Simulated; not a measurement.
# PbSe (Clausthalite) (Fm-3m): a series of runs

One crystal, PbSe (Clausthalite), is run at these levels: r2SCAN, rPW86-PBE+rVV10; tasks: elastic constants, single point, equation of state.

Program: an electronic-structure code. These are calculated values, not measurements. Logs are shortened: lines on timing, memory, paths and dates and some standing lists are left out, and cuts for length are marked.

**Measured values to compare with.**

From a printed reference work, monograph, for a bulk crystal of PbSe at 4.2 K: band gap 0.15 eV (direct).

How close the calculation comes is told below.

### Step 1. Starting point

It takes space group Fm-3m (No. 225, cubic). Conventional cell: a = 6.121 Å, b = 6.121 Å, c = 6.121 Å, α = 90.00°, β = 90.00°, γ = 90.00°. Pb (site symmetry m-3m) is surrounded by 6 Se at 3.06 Å. Se (site symmetry m-3m) has 6 Pb at 3.06 Å as nearest neighbours.

### Step 2. Elastic constants, r2SCAN

The input, input.yaml:

```yaml
crystal:
  lattice:
    - [0.0, 3.06065, 3.06065]
    - [3.06065, 0.0, 3.06065]
    - [3.06065, 3.06065, 0.0]
  atoms:
    - { symbol: Pb, position: [0.0, 0.0, 0.0] }
    - { symbol: Se, position: [0.5, 0.5, 0.5] }
hamiltonian:
  xc: r2scan
  pseudopotentials: { kind: paw }
kpoints:
  mp_grid: { grid: [6, 6, 6] }
scf:
  occupations: { method: fermi_dirac, width: 0.05 }
output:
  forces: true
  stress: true
elastic:
  mode: relaxed_ion
  stencil: two_point
```

Potentials or basis: built-in PAW.

Started as:

```
$ dft run input.yaml --threads 2 --pin off --max-ram 5120MiB --backend cpu --events-out ev --progress --plain --runs-dir out
```

The program printed:

```text
Warning: RAYON_NUM_THREADS=2 ignored (pool sized by the plan → 2); use --threads N
Engine: dft, aarch64-unknown-linux-gnu
Pseudopotentials: kind: paw
Pseudopotential: Pb, paw, valence charge 14, recommended cutoff 500 eV (meta_gga), Pb.paw
Pseudopotential: Se, paw, valence charge 16, recommended cutoff 500 eV (meta_gga), Se.paw
Functional definition: r2SCAN
  parameter k0 = 0.174
  parameter k1 = 0.065
  parameter a1 = 4.9479
  exchange = r2scan_x(k0 = k0, k1 = k1, a1 = a1)
  correlation = r2scan_c
Crystal: 2 atoms, lattice volume = 57.342 Å³
Basis set: ecut = 500 eV, 1459 PW (Γ), exchange–correlation on 128×128×128 points (64 copies of the dense FFT grid, shifted against one another)
Bands: 19, of which v1, the nominal top of the filled ones, is band 15 counted from 1 (14 counted from 0)
Symmetry: 48 space group operations
Space group: Fm-3m (ITA 225), of the structure as read, at distance tolerance 3.9e-5 Å
k-points: 16 of 216
Non-local potential: Pb, projectors of the file, l = 0: 2, l = 1: 2, l = 2: 2, l = 3: 2
Non-local potential: Se, projectors of the file, l = 0: 2, l = 1: 2, l = 2: 3, l = 3: 1
PAW form: soft (Blöchl's): semilocal exchange-correlation on the pseudo side does not see the compensation charge
PAW frozen core: Pb, regenerated for the run's functional (the file was generated under x = pbe(κ = 0.804, μ = 0.2195149727645171), c = pbe(β = 0.06672455060314922))
PAW frozen core: Se, regenerated for the run's functional (the file was generated under x = pbe(κ = 0.804, μ = 0.2195149727645171), c = pbe(β = 0.06672455060314922))
PAW one-centre angular grid: Pb, 590 points (default); XC on 160 Gauss nodes
PAW one-centre angular grid: Se, 590 points (default); XC on 160 Gauss nodes
Initial density: superposition of atomic densities (neutral atoms: chi_scale 0, normalization atom), corrected by the library's trained network
Initial wavefunctions: pseudopotential atomic-orbital guess
Functional: x = r2scan, c = r2scan; τ floored in thin density (d = 2e-4 eV/Å³)
SCF iter   1: F=—  HF=-17400.328014 eV  |F-HF|=—  |Δ(HF+E_count)|=         —  Δρ=6.17e-3  dr2=2.43e-2  dr2_τ=3.62e-3  ethr=1.77e-3  ⟨swp⟩=6.1  Hψ=1517  notcnv=0
preconditioner: auto → none  [insulator: Δε(μ)=0.594 eV  Ē_g=16.142 eV  σ=0.050 eV  W_gap=0.99  n_scr=14 (ndim 8)  ℏωp=21.9 eV  f_vac=0.021  D(μ)=0.00/eV (n_scr^D=0)  ε∞_Penn≈2.8]
SCF iter   2: F=—  HF=-17400.327693 eV  |F-HF|=—  |Δ(HF+E_count)|=   3.21e-4  Δρ=1.69e-3  dr2=1.09e-3  dr2_τ=2.75e-4  ethr=8.12e-5  ⟨swp⟩=2.0  Hψ=656  notcnv=0
SCF iter   3: F=—  HF=-17400.327847 eV  |F-HF|=—  |Δ(HF+E_count)|=   1.54e-4  Δρ=6.71e-4  dr2=2.79e-4  dr2_τ=9.69e-6  ethr=3.63e-6  ⟨swp⟩=2.0  Hψ=539  notcnv=0
SCF iter   4: F=—  HF=-17400.327869 eV  |F-HF|=—  |Δ(HF+E_count)|=   2.20e-5  Δρ=2.61e-4  dr2=2.47e-5  dr2_τ=1.77e-6  ethr=9.29e-7  ⟨swp⟩=2.0  Hψ=378  notcnv=0
SCF iter   5: F=—  HF=-17400.327876 eV  |F-HF|=—  |Δ(HF+E_count)|=   6.82e-6  Δρ=4.75e-5  dr2=6.27e-7  dr2_τ=1.89e-8  ethr=8.25e-8  ⟨swp⟩=2.6  Hψ=434  notcnv=0
SCF iter   6: F=—  HF=-17400.327879 eV  |F-HF|=—  |Δ(HF+E_count)|=   2.89e-6  Δρ=1.50e-5  dr2=6.06e-8  dr2_τ=2.24e-9  ethr=2.09e-9  ⟨swp⟩=3.0  Hψ=542  notcnv=0
SCF iter   7: F=—  HF=-17400.327879 eV  |F-HF|=—  |Δ(HF+E_count)|=   4.60e-8  Δρ=6.95e-7  dr2=2.15e-10  dr2_τ=1.17e-11  ethr=2.02e-10  ⟨swp⟩=2.1  Hψ=403  notcnv=0
SCF iter   8: F=—  HF=-17400.327879 eV  |F-HF|=—  |Δ(HF+E_count)|=  4.37e-11  Δρ=9.97e-8  dr2=3.44e-12  dr2_τ=3.19e-13  ethr=7.17e-13 (applied; sched 1.00e-12)  ⟨swp⟩=2.0  Hψ=545  notcnv=0
SCF iter   9: F=—  HF=-17400.327879 eV  |F-HF|=—  |Δ(HF+E_count)|=    0.00e0  Δρ=1.90e-8  dr2=1.17e-13  dr2_τ=2.64e-15  ethr=1.15e-14 (applied; sched 1.00e-12)  ⟨swp⟩=2.0  Hψ=545  notcnv=0
SCF iter  10: F=-17400.327879 eV  HF=-17400.327879 eV  |F-HF|=3.64e-12  |Δ(HF+E_count)|=  7.28e-12  Δρ=8.54e-10  dr2=3.35e-16  dr2_τ=2.10e-17  ethr=1.00e-12  ⟨swp⟩=4.0  Hψ=987  notcnv=0
SCF 1 converged in 10 iterations: F = -17400.327879 eV  dr2 = 3.35e-16
[... 6 lines left out ...]
SCF 2 converged in 2 iterations: F = -17400.327879 eV  dr2 = 3.24e-17
[... 1 line left out ...]
Symmetry: 16 space group operations
k-points: 30 of 216
[... 10 lines left out ...]
SCF 3 converged in 8 iterations: F = -17400.326713 eV  dr2 = 3.01e-14
[... 3 lines left out ...]
[... 12 lines left out ...]
[... 9 lines left out ...]
SCF 5 converged in 9 iterations: F = -17400.327863 eV  dr2 = 6.74e-15
[... 7 lines left out ...]
SCF 6 converged in 5 iterations: F = -17400.327863 eV  dr2 = 3.48e-14
SCF converged after 2 iterations
Free energy (F): -17400.327879 eV
Harris-Foulkes:  -17400.327879 eV  (|F-HF|=3.64e-12)
Internal energy: -17400.327798 eV  (E = F + TS)
E sigma→0 (E₀):  -17400.327838 eV
Entropy (-TS):   -0.000081 eV (-0.040 meV/atom)
Fermi energy:    9.177110 eV
--- Per-component energies (eV) ---
  E_band       = -446.509348
  E_kinetic    = 405.984086
  E_local      = -3531.114284  (includes V_loc(G=0)·N_el)
  E_nonlocal   = -244.743209
  E_hartree    = 1645.803702
  E_xc         = -307.617145
  E_vxc        = -251.878097  (∫ρ·V_xc dr)
  E_paw        = -12356.134243  (= ΣΔE_a)
  E_vpaw       = -132.029835  (= ΣTr[D̂ρ^β])
  E_aug_tail   = -0.000180  (compensation charges beyond the density's cutoff)
  E_vtau       = 15.664765  (kinetic-family band-sum trace: ∫τ·v_τ [+ j·A + Jᵃ·Aᵃ] dr)
  E_ewald      = -3011.707258
  E_core_change = -0.799268  (= ΣΔE_core)
  E_smearing   = -0.000081  (= −TS)
  E_closure    = -0.000000  (closes the sum)
  Σ components = -17400.327879   (vs F -17400.327879, Δ=0.00e0)
--- Forces (eV/Å), atoms counted from 1 ---
  atom   1  Pb     0.00000000    -0.00000000     0.00000000
  atom   2  Se     0.00000000    -0.00000000     0.00000000
  max |Σ_I F_I| component: 1.77e-29 eV/Å
--- Stress (GPa, compression-positive) ---
        1.478497       0.000000       0.000000
        0.000000       1.478497       0.000000
        0.000000      -0.000000       1.478497
  P = ⅓ Tr σ = 1.4785 GPa (14.785 kbar)
--- Band table (eV; the first three rows and the last of 16) ---
  k-point 0: bands = ["-39.1532", "-39.1532", "-39.1496", "-39.1496", "-39.1496", "-8.6349", "-8.6349", "-8.6349", "-8.6272", "-8.6272", "-5.2700", "2.5466", "6.8438", "6.8438", "6.8438", "13.9195", "13.9195", "13.9195", "15.8369"]
  k-point 1: bands = ["-39.1532", "-39.1532", "-39.1495", "-39.1495", "-39.1495", "-8.6360", "-8.6360", "-8.6340", "-8.6247", "-8.6247", "-5.0553", "1.8077", "6.9213", "6.9213", "7.3774", "12.3157", "12.8255", "12.8255", "15.6184"]
  k-point 2: bands = ["-39.1531", "-39.1531", "-39.1495", "-39.1495", "-39.1495", "-8.6487", "-8.6487", "-8.6325", "-8.6090", "-8.6090", "-4.5239", "0.4962", "7.1253", "7.1253", "8.2396", "10.4759", "11.3940", "11.3940", "16.4177"]
  k-point 15: bands = ["-39.1532", "-39.1531", "-39.1495", "-39.1495", "-39.1494", "-8.7392", "-8.6378", "-8.6227", "-8.6069", "-8.5906", "-3.7508", "0.8058", "4.0833", "4.9423", "7.1552", "12.1201", "13.5864", "14.7575", "15.8609"]
--- Elastic constants: 2 strain directions × 2 members + reference (group order 48) ---
  dense FFT box of the reference and of every strained cell: 32×32×32
  strains applied: 11, 23; error gains: componentwise 1.00 (the most a stress slope's error grows in a printed constant), spectral 1.73 (1 for all six strains in a standard setting)
  C = ∂σ_k/∂η_j (tension-positive GPa; Voigt order 11 22 33 23 13 12):
       145.549     13.981     13.981      0.000      0.000     -0.000
        13.981    145.549     13.981     -0.000      0.000      0.000
        13.981     13.981    145.549     -0.000     -0.000      0.000
         0.000     -0.000     -0.000     18.068      0.000      0.000
         0.000     -0.000      0.000     -0.000     18.068      0.000
        -0.000     -0.000      0.000      0.000      0.000     18.068
  reference stress σ⁰ (GPa):     -1.478     -1.478     -1.478     -0.000      0.000      0.000
  C* (energy form; C + prestress term) asymmetry max|C*_kj − C*_jk| = 1.776e-15 GPa — a small one proves nothing (zero by symmetry where the batch's group is 432, −43m or m−3m); a large one is finite-difference/SCF noise where every solve meets its electron count
  moduli (Voigt/Reuss/Hill, GPa): K = 57.84/57.84/57.84   G = 37.15/25.45/31.30   E = 79.56   ν = 0.271
  mechanically stable: yes (min eigenvalue of sym C = 18.07 GPa)
  strain η (Voigt 11):  stress-route row diagonal C_11 = 145.55 GPa, energy-path curvature d²(F+E_count+ΔE)/dδ²/Ω₀ = 145.55 GPa
         δ    σ_11 (GPa)             F (eV)   n_scf  n_hpsi   n_pw
    -2.000e-3      -1.7733      -17400.3267129       8   11461   1464   relax 0 steps, max|allowed force component| 1.28e-30 eV/Å
     2.000e-3      -1.1911      -17400.3288325       7    9732   1471   relax 0 steps, max|allowed force component| 3.75e-30 eV/Å
  strain η (Voigt 23):  stress-route row diagonal C_44 = 18.07 GPa, energy-path curvature d²(F+E_count+ΔE)/dδ²/Ω₀ = 18.81 GPa
         δ    σ_23 (GPa)             F (eV)   n_scf  n_hpsi   n_pw
    -2.000e-3      -0.0361      -17400.3278631       9   17824   1464   relax 0 steps, max|allowed force component| 3.75e-29 eV/Å
     2.000e-3       0.0361      -17400.3278631       5   12529   1464   relax 0 steps, max|allowed force component| 3.79e-29 eV/Å
```

Wall time 18 s (2 threads of Arm Neoverse V1, shared host); peak memory 0.53 GiB.

Results:

```yaml
Free_energy: -17400.3279 eV
Pressure: 1.5 GPa
Band_gap_on_the_k_mesh: 0.57 eV, direct
Elastic_constants_C11_C12_C44: 146, 14, 18 GPa
Voigt_bulk_modulus: 58 GPa
```

Elastic tensor in Voigt notation (GPa, in the Cartesian axes of the cell as first typed):
```
146  14  14   0   0   0
 14 146  14   0   0   0
 14  14 146   0   0   0
  0   0   0  18   0   0
  0   0   0   0  18   0
  0   0   0   0   0  18
```

Caveat: spin-orbit coupling is left out, which as a rule narrows the gap of such compounds by several tenths of an eV; the PAW data sets come from PBE, with cores solved anew for the run's functional, which leaves a small shift of forces and pressure.

### Step 3. Single point, rPW86-PBE+rVV10, 26.95 Å³/atom (volume scaled by 0.94)

The input, input.yaml:

```yaml
crystal:
  lattice:
    - [0.0, 2.9981702236, 2.9981702236]
    - [2.9981702236, 0.0, 2.9981702236]
    - [2.9981702236, 2.9981702236, 0.0]
  atoms:
    - { symbol: Pb, position: [0.0, 0.0, 0.0] }
    - { symbol: Se, position: [0.5, 0.5, 0.5] }
hamiltonian:
  xc: { exchange: rpw86, correlation: pbe }
  pseudopotentials: { kind: paw }
  dispersion: rvv10
kpoints:
  mp_grid: { grid: [8, 8, 8] }
scf:
  occupations: { method: fermi_dirac, width: 0.05 }
output:
  forces: true
  stress: true
  eigenvalues: true
```

Potentials or basis: built-in PAW.

Started as:

```
$ dft run input.yaml --threads 2 --pin off --max-ram 5120MiB --backend cpu --events-out ev --progress --plain --runs-dir out
```

It took 1.6 s on 2 threads of Arm Neoverse V1, shared host; peak memory 0.37 GiB.

Results (log left out):

```
Free energy            : -17482.6860 eV
Pressure               : 7.6 GPa
Band gap on the k mesh : 0.01 eV, direct
```

Caveat: spin-orbit coupling is left out, which as a rule narrows the gap of such compounds by several tenths of an eV; the PAW data sets come from PBE, with cores solved anew for the run's functional, which leaves a small shift of forces and pressure.

### Step 4. Single point, rPW86-PBE+rVV10, 27.52 Å³/atom (volume scaled by 0.96)

Changes to input.yaml since step 3:

```diff
@@ -2,5 +2,5 @@
   lattice:
-    - [0.0, 2.9981702236, 2.9981702236]
-    - [2.9981702236, 0.0, 2.9981702236]
-    - [2.9981702236, 2.9981702236, 0.0]
+    - [0.0, 3.0192847941, 3.0192847941]
+    - [3.0192847941, 0.0, 3.0192847941]
+    - [3.0192847941, 3.0192847941, 0.0]
   atoms:
@@ -20 +20,5 @@
   eigenvalues: true
+  write_density: true
+  write_potential: true
+  elf: true
+  volumetric_format: npy
```

Started as:

```
$ dft run input.yaml --threads 2 --pin off --max-ram 5120MiB --backend cpu --events-out ev --progress --plain --runs-dir out
```

Run time: 1.9 s. Hardware: 2 threads of Arm Neoverse V1, shared host; peak memory 0.37 GiB.

The run converged. Its results:

```yaml
Free_energy: -17482.7345 eV
Pressure: 6.0 GPa
Band_gap_on_the_k_mesh: 0.06 eV, direct
```

Caveat: spin-orbit coupling is left out, which as a rule narrows the gap of such compounds by several tenths of an eV; the PAW data sets come from PBE, with cores solved anew for the run's functional, which leaves a small shift of forces and pressure.

### Step 5. Single point, rPW86-PBE+rVV10, 28.10 Å³/atom (volume scaled by 0.98)

Changes to input.yaml since step 4:

```diff
@@ -2,5 +2,5 @@
   lattice:
-    - [0.0, 3.0192847941, 3.0192847941]
-    - [3.0192847941, 0.0, 3.0192847941]
-    - [3.0192847941, 3.0192847941, 0.0]
+    - [0.0, 3.0401081059, 3.0401081059]
+    - [3.0401081059, 0.0, 3.0401081059]
+    - [3.0401081059, 3.0401081059, 0.0]
   atoms:
@@ -20,5 +20 @@
   eigenvalues: true
-  write_density: true
-  write_potential: true
-  elf: true
-  volumetric_format: npy
```

Started as:

```
$ dft run input.yaml --threads 2 --pin off --max-ram 5120MiB --backend cpu --events-out ev --progress --plain --runs-dir out
```

Wall time 1.8 s (2 threads of Arm Neoverse V1, shared host); peak memory 0.38 GiB.

Results (log left out):

| Quantity | Value |
| --- | --- |
| Free energy | -17482.7722 eV |
| Pressure | 4.6 GPa |
| Band gap on the k mesh | 0.13 eV, direct |

Caveat: spin-orbit coupling is left out, which as a rule narrows the gap of such compounds by several tenths of an eV; the PAW data sets come from PBE, with cores solved anew for the run's functional, which leaves a small shift of forces and pressure.

### Step 6. Single point, rPW86-PBE+rVV10, 28.67 Å³/atom

Changes to input.yaml since step 5:

```diff
@@ -2,5 +2,5 @@
   lattice:
-    - [0.0, 3.0401081059, 3.0401081059]
-    - [3.0401081059, 0.0, 3.0401081059]
-    - [3.0401081059, 3.0401081059, 0.0]
+    - [0.0, 3.06065, 3.06065]
+    - [3.06065, 0.0, 3.06065]
+    - [3.06065, 3.06065, 0.0]
   atoms:
@@ -20 +20,5 @@
   eigenvalues: true
+  write_density: true
+  write_potential: true
+  elf: true
+  volumetric_format: npy
```

Potentials or basis: built-in PAW.

Started as:

```
$ dft run input.yaml --threads 2 --pin off --max-ram 5120MiB --backend cpu --events-out ev --progress --plain --runs-dir out
```

Wall time 2.2 s (2 threads of Arm Neoverse V1, shared host); peak memory 0.39 GiB.

The run converged. Its results:

* Free energy: -17482.8000 eV
* Pressure: 3.2 GPa
* Band gap on the k mesh: 0.20 eV, direct

Caveat: spin-orbit coupling is left out, which as a rule narrows the gap of such compounds by several tenths of an eV; the PAW data sets come from PBE, with cores solved anew for the run's functional, which leaves a small shift of forces and pressure.

### Step 7. Single point, rPW86-PBE+rVV10, 29.24 Å³/atom (volume scaled by 1.02)

Changes to input.yaml since step 6:

```diff
@@ -2,5 +2,5 @@
   lattice:
-    - [0.0, 3.06065, 3.06065]
-    - [3.06065, 0.0, 3.06065]
-    - [3.06065, 3.06065, 0.0]
+    - [0.0, 3.080919796, 3.080919796]
+    - [3.080919796, 0.0, 3.080919796]
+    - [3.080919796, 3.080919796, 0.0]
   atoms:
@@ -20,5 +20 @@
   eigenvalues: true
-  write_density: true
-  write_potential: true
-  elf: true
-  volumetric_format: npy
```

Started as:

```
$ dft run input.yaml --threads 2 --pin off --max-ram 5120MiB --backend cpu --events-out ev --progress --plain --runs-dir out
```

It took 1.9 s on 2 threads of Arm Neoverse V1, shared host; peak memory 0.39 GiB.

It converged, with:

```yaml
Free_energy: -17482.8189 eV
Pressure: 2.1 GPa
Band_gap_on_the_k_mesh: 0.26 eV, direct
```

Caveat: spin-orbit coupling is left out, which as a rule narrows the gap of such compounds by several tenths of an eV; the PAW data sets come from PBE, with cores solved anew for the run's functional, which leaves a small shift of forces and pressure.

### Step 8. Single point, rPW86-PBE+rVV10, 29.82 Å³/atom (volume scaled by 1.04)

Changes to input.yaml since step 7:

```diff
@@ -2,5 +2,5 @@
   lattice:
-    - [0.0, 3.080919796, 3.080919796]
-    - [3.080919796, 0.0, 3.080919796]
-    - [3.080919796, 3.080919796, 0.0]
+    - [0.0, 3.1009263293, 3.1009263293]
+    - [3.1009263293, 0.0, 3.1009263293]
+    - [3.1009263293, 3.1009263293, 0.0]
   atoms:
```

Started as:

```
$ dft run input.yaml --threads 2 --pin off --max-ram 5120MiB --backend cpu --events-out ev --progress --plain --runs-dir out
```

Run time: 1.9 s. Hardware: 2 threads of Arm Neoverse V1, shared host; peak memory 0.39 GiB.

It converged, with:

* Free energy: -17482.8298 eV
* Pressure: 1.0 GPa
* Band gap on the k mesh: 0.31 eV, direct

Caveat: spin-orbit coupling is left out, which as a rule narrows the gap of such compounds by several tenths of an eV; the PAW data sets come from PBE, with cores solved anew for the run's functional, which leaves a small shift of forces and pressure.

### Step 9. Single point, rPW86-PBE+rVV10, 30.39 Å³/atom (volume scaled by 1.06)

Changes to input.yaml since step 8:

```diff
@@ -2,5 +2,5 @@
   lattice:
-    - [0.0, 3.1009263293, 3.1009263293]
-    - [3.1009263293, 0.0, 3.1009263293]
-    - [3.1009263293, 3.1009263293, 0.0]
+    - [0.0, 3.1206779849, 3.1206779849]
+    - [3.1206779849, 0.0, 3.1206779849]
+    - [3.1206779849, 3.1206779849, 0.0]
   atoms:
```

Potentials or basis: built-in PAW.

Started as:

```
$ dft run input.yaml --threads 2 --pin off --max-ram 5120MiB --backend cpu --events-out ev --progress --plain --runs-dir out
```

It took 2 s on 2 threads of Arm Neoverse V1, shared host; peak memory 0.39 GiB.

Results (log left out):

| Property | Result |
| --- | --- |
| Free energy | -17482.8334 eV |
| Pressure | 0.0 GPa |
| Band gap on the k mesh | 0.36 eV, direct |

Caveat: spin-orbit coupling is left out, which as a rule narrows the gap of such compounds by several tenths of an eV; the PAW data sets come from PBE, with cores solved anew for the run's functional, which leaves a small shift of forces and pressure.

### Step 10. Equation of state, rPW86-PBE+rVV10

No new run: the results of the series are fitted here.

What came out:

```
Equilibrium volume : 30.40 Å³/atom (rough: see the caveat)
Bulk modulus       : 49 GPa (rough)
```

Energy against volume, from the lowest point:
```
volume (Å³/atom)  energy (meV/atom)
          26.951              73.68
          27.524              49.43
          28.097              30.60
          28.671              16.68
          29.244               7.22
          29.818               1.78
          30.391               0.00
```

Caveat: the potentials were made for another functional, which shifts forces and pressure; the minimum lies near or beyond the end of the volumes run.

### Step 11. How close it comes

Step 2. A measured gap of PbSe is 0.15 eV (direct; 4.2 K; a printed reference work, monograph); the calculated 0.57 eV misses it by +0.42 eV. 2 values of this kind are on record (0.15 to 0.28 eV); this one was drawn at random. Spin-orbit coupling on Pb, Se is left out. The value is that of r2SCAN on a finite k mesh, which can miss the band edges, without temperature or zero-point motion.
